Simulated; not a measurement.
Density of states of GaPO4 (P3_121, a = 5.009 Å, b = 5.009 Å, c = 11.257 Å, α = 90.00°, β = 90.00°, γ = 120.00°), in states per eV and primitive cell, averaged over bins of 0.4 eV. Method: DFT PBE, scalar-relativistic, plane waves, PAW.

Settings: cutoff 420 eV, Γ-centred mesh 6×6×2 on the computed 18-atom cell, Gaussian smearing of 0.02 eV; no spin polarisation.

The cell is relaxed at this level. The states (both spins) are summed by tetrahedra on a 9×9×3 mesh at the self-consistent density. Energies are bin centres; the table starts no lower than −8 eV and ends at 6 eV, or lower where the solved bands end.

The gap is 4.42 eV at this level, with the zero inside it.

```tsv
E − E_F (eV)	total	O 2p	Ga 4s	P 3p	O 2s	Ga 4p
-7.85	2.69	1.77	0.14	0.31	0.16	0.18
-7.45	11.95	8.18	0.03	1.71	0.58	1.04
-7.05	15.69	10.89	0.04	2.21	0.83	1.16
-6.65	2.64	1.85	0.00	0.38	0.16	0.14
-6.25	0.00	0.00	0.00	0.00	0.00	0.00
-5.85	0.00	0.00	0.00	0.00	0.00	0.00
-5.45	3.89	3.01	0.06	0.29	0.25	0.20
-5.05	14.09	11.47	0.17	0.63	0.68	0.74
-4.65	14.04	12.20	0.10	0.32	0.48	0.48
-4.25	15.00	13.60	0.03	0.30	0.26	0.29
-3.85	18.66	17.22	0.03	0.37	0.22	0.18
-3.45	9.33	8.77	0.01	0.16	0.04	0.04
-3.05	12.24	11.46	0.10	0.03	0.24	0.20
-2.65	17.66	16.99	0.03	0.04	0.15	0.19
-2.25	15.10	14.81	0.01	0.01	0.03	0.06
-1.85	0.00	0.00	0.00	0.00	0.00	0.00
-1.45	0.00	0.00	0.00	0.00	0.00	0.00
-1.05	0.00	0.00	0.00	0.00	0.00	0.00
-0.65	0.00	0.00	0.00	0.00	0.00	0.00
-0.25	0.00	0.00	0.00	0.00	0.00	0.00
0.15	0.00	0.00	0.00	0.00	0.00	0.00
0.55	0.00	0.00	0.00	0.00	0.00	0.00
0.95	0.00	0.00	0.00	0.00	0.00	0.00
1.35	0.00	0.00	0.00	0.00	0.00	0.00
1.75	0.00	0.00	0.00	0.00	0.00	0.00
2.15	0.02	0.00	0.01	0.00	0.00	0.00
2.55	0.48	0.06	0.22	0.00	0.10	0.02
2.95	0.76	0.11	0.33	0.01	0.15	0.06
3.35	1.65	0.27	0.72	0.06	0.31	0.13
3.75	5.08	0.86	2.38	0.32	0.87	0.26
4.15	5.61	1.06	2.79	0.49	0.82	0.13
4.55	1.41	0.28	0.72	0.14	0.18	0.02
4.95	0.00	0.00	0.00	0.00	0.00	0.00
5.35	0.00	0.00	0.00	0.00	0.00	0.00
5.75	1.85	0.17	0.03	0.11	0.31	0.99
```

The columns after the total are the main Löwdin projections on the occupied valence shells of the potentials; 2 others are left out. The rest of the total lies in those, in shells that are empty in the free atom, which aren't projected, and between the atoms.

Cost: 1 run of about 5.4 core-minutes, on Arm Neoverse V2 (shared hosts).